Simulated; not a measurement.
## MnSe under changes of volume

One of the cells (20.443 Å³/atom); the others are scaled copies at fixed shape and fractional positions:

```
Se Mn
1.0
     0.00000    2.73429    2.73429
     2.73429    0.00000    2.73429
     2.73429    2.73429    0.00000
Se Mn
1 1
Direct
  0.50000 0.50000 0.50000
  0.00000 0.00000 0.00000
```

The cell is a database's computed one.

```yaml
Program: an electronic-structure code
Functional: HISS
Potentials_or_basis: built-in PAW
Cutoff: "420 eV (not typed: the program's choice for these potentials)"
k_mesh: 4 × 4 × 4
Occupations: fermi-dirac, width 0.05 eV
Spin: collinear spin, ferromagnetic start
Starting_moments: "[0.0, 4.0] μB"
```

```tsv
volume (Å³/atom)	energy over the lowest point (meV/atom)	pressure (GPa)	gap on the mesh (eV)
19.216	?	?	?
19.625	20.12	5.3	1.37
20.034	8.96	3.4	1.51
20.443	2.39	1.7	1.54
20.851	0.00	0.2	1.55
21.260	1.22	-1.2	1.55
21.669	5.88	-2.4	1.56
```

Q: What does the run at 19.216 Å³/atom give?

A: Energy over the lowest point 36.41 meV/atom; pressure 7.4 GPa; gap on the mesh 1.21 eV.

Worked out: A Birch-Murnaghan fit of order 3 (a polynomial in V^(-2/3)) to the other rows has its minimum at 20.91 Å³/atom with B0 = V·E''(V) = 73 GPa and B' = 4.4. It gives 36.38 meV/atom at 19.216 Å³/atom, against the run's 36.41, and -dE/dV = 7.4 GPa, against 7.4. A parabola through the other rows of the gap, of slope 6.48 eV per unit of ln V there, extrapolates to 1.27 eV, against the run's 1.21.

Energies are extrapolated to zero smearing.

Caveats: all runs use coarse meshes; the magnetic or orbital state may not be the lowest; a cell with one magnetic atom can't hold antiferromagnetic order, which such compounds often take; the PAW data sets come from PBE, with cores solved anew for the run's functional, which leaves a small shift of forces and pressure; the thresholds are loose for stress.

A mesh can miss the band edges. Spin-orbit coupling on Se is left out.

Time and hardware: 7 timed runs behind this (HISS single point; inputs of 2 atoms) took 20 to 26 s of wall time each (median 23 s), on 2 threads of Arm Neoverse V1. Launch command: `dft run input.yaml --threads 2 --pin off --max-ram 5632MiB --backend cpu --events-out ev --progress --plain --runs-dir out`. The hosts were shared with other jobs. The program was a development build.
